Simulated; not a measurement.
Input and command of a plane-wave DFT calculation:

```yaml
crystal:
  lattice:
    - [3.8960751435, 0.0, 0.0]
    - [0.0, 5.5019999355, 0.0]
    - [0.0, 0.0, 24.7401878587]
  atoms:
    - { symbol: Al, position: [0.5, 0.5, 0.3031504871] }
    - { symbol: P, position: [0.0, 0.2511565569, 0.3031504871] }
    - { symbol: Ga, position: [0.0, 0.0, 0.3818902923] }
    - { symbol: P, position: [0.5, 0.7488434431, 0.3818902923] }
    - { symbol: Al, position: [0.5, 0.5, 0.4606300974] }
    - { symbol: P, position: [0.0, 0.2511565569, 0.4606300974] }
    - { symbol: Ga, position: [0.0, 0.0, 0.5393699026] }
    - { symbol: P, position: [0.5, 0.7488434431, 0.5393699026] }
    - { symbol: Al, position: [0.5, 0.5, 0.6181097077] }
    - { symbol: P, position: [0.0, 0.2511565569, 0.6181097077] }
    - { symbol: Ga, position: [0.0, 0.0, 0.6968495129] }
    - { symbol: P, position: [0.5, 0.7488434431, 0.6968495129] }
basis:
  ecutwfc: 120
kpoints:
  mp_grid: { grid: [7, 5, 1] }
hamiltonian:
  xc: pbe
scf:
  occupations: { method: gaussian, width: 0.05 }
  max_iter: 62
output:
  forces: true
  stress: true
  eigenvalues: true
efield:
  axis: 3
  dipole_correction: true
  ramp_width: 0.04
```

```bash
dft run input.yaml --threads 1 --pin off --max-ram 2560MiB --backend cpu --events-out ev --progress --plain --runs-dir out
```

Processor: Intel(R) Xeon(R) Processor @ 2.50GHz (Skylake/Cascade Lake), 1 thread, on a host shared with other jobs.

Estimate time, memory and problem size.

About 15 s on 1 thread of Intel(R) Xeon(R) Processor @ 2.50GHz (Skylake/Cascade Lake), on a shared host, peak memory 0.35 GiB. It solves 51 bands at 12 k points (the mesh reduced by symmetry) with about 1595 plane waves, in 13 SCF iterations.
